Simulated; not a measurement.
All numbers below come from DFT PBE, scalar-relativistic, plane waves, PAW. Settings: cutoff 420 eV, Γ-centred meshes spaced at most about 0.3 Å⁻¹, and about 0.25 Å⁻¹ or finer for metals (2π included), Gaussian smearing. No spin polarisation.

All energies are static (0 K, no zero-point motion).

Two forms of In4Te3 were relaxed alike.

A.

```
CELL_PARAMETERS angstrom
13.03565 0.00000 0.00000
0.00000 16.10798 0.00000
0.00000 0.00000 4.51293
ATOMIC_POSITIONS crystal
In 0.65713 0.28486 0.00000
In 0.34287 0.71514 0.00000
In 0.47477 0.18504 0.00000
In 0.60838 0.57122 0.00000
In 0.15713 0.21514 0.50000
In 0.89162 0.07122 0.50000
In 0.35338 0.03865 0.00000
In 0.84287 0.78486 0.50000
In 0.14662 0.53865 0.50000
In 0.52523 0.81496 0.00000
In 0.85338 0.46135 0.50000
In 0.64662 0.96135 0.00000
In 0.10838 0.92878 0.50000
In 0.97477 0.31496 0.50000
In 0.02523 0.68504 0.50000
In 0.39162 0.42878 0.00000
Te 0.35399 0.92658 0.50000
Te 0.86454 0.22407 0.00000
Te 0.85399 0.57342 0.00000
Te 0.14007 0.09769 0.00000
Te 0.13546 0.77593 0.00000
Te 0.64601 0.07342 0.50000
Te 0.36454 0.27593 0.50000
Te 0.64007 0.40231 0.50000
Te 0.85993 0.90231 0.00000
Te 0.14601 0.42658 0.00000
Te 0.35993 0.59769 0.50000
Te 0.63546 0.72407 0.50000
```

B.

```
CELL_PARAMETERS angstrom
6.26665 0.00000 0.00000
0.00000 6.26665 0.00000
0.00000 0.00000 6.26665
ATOMIC_POSITIONS crystal
In 0.68983 0.68983 0.68983
In 0.31017 0.31017 0.68983
In 0.31017 0.68983 0.31017
In 0.68983 0.31017 0.31017
Te 0.00000 0.00000 0.50000
Te 0.50000 0.00000 0.00000
Te 0.00000 0.50000 0.00000
```

Question: Which form is favoured at zero pressure, and by what margin per atom?

Answer: A is lower, by 134 meV/atom. A has space group Pnnm (No. 58), 33.8 Å³/atom and a gap of 0.15 eV on its mesh; B has space group P-43m (No. 215), 35.2 Å³/atom and no gap. Counting Te atoms around In (those within 1.25 times the shortest such distance or 1.15 times the sum of covalent radii, 1.27 where that leaves under three; a plus sign parts nearer from farther groups; a slash parts the counts of unlike sites), A has In 3/2+2/5+2 and B has In 3. The denser one is the lower, and pressure would at first widen the difference. In A, around In on its first site lie 1 In at 2.87 Å and 3 Te at 2.88–2.95 Å; In on its second site is surrounded by 2 In at 2.84–2.87 Å, 2 Te at 3.05 Å and 2 Te at 3.65 Å; around Te on its first site lie 2 In at 2.89 Å and 1 In at 3.20 Å; 4 more sites not described. In B, around In lie 3 Te at 3.00 Å and 3 In at 3.36 Å; Te has 4 In at 3.00 Å. Origin: A, reached from a Materials Project cell; B, invented.

Spin–orbit coupling, which can matter for Te, is left out. Kohn–Sham gaps at this level usually fall short of measured ones. The missing spin–orbit coupling can work the other way here. Cells relaxed within their symmetry can be saddle points.
